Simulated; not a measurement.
Runs of the program on Li2Se. The structure is cubic, space group Fm-3m (No. 225). The conventional cell has a = 6.005 Å, b = 6.005 Å, c = 6.005 Å, α = 90.00°, β = 90.00°, γ = 90.00°. Se (site symmetry m-3m) has 8 Li at 2.60 Å as nearest neighbours. Li (site symmetry -43m) has 4 Se at 2.60 Å as nearest neighbours.

| level | cutoff (eV) | gap on the mesh (eV) | pressure (GPa) |
| --- | --- | --- | --- |
| r2SCAN | 150 | 3.49 | (a) |
| LDA | 151 | (c) | -2.6 |
| PBEsol | 151 | 2.84 | -1.0 |
| PBE | 150 | 2.98 | (b) |

Alike in all rows: task band structure; potentials or basis all-electron LAPW, scalar-relativistic; no spin polarisation; cell as given; k mesh 8 × 8 × 8; smearing fermi-dirac 0.05 eV; basis error allowed 0.002 eV/atom.

Estimate the missing entries.

(a) -0.3; (b) 0.0; (c) 2.81.

A k mesh can miss the band edges, and the runs leave out spin-orbit coupling on Se.

Not every run made on this cell is shown here.

Timing: 4 timed runs behind this (inputs of 3 atoms) needed 2.8 to 3.8 s of wall time each, on 2 threads of Intel Xeon Platinum 8375C (Ice Lake). The hosts were shared, so the times are rough. The program was a development build.
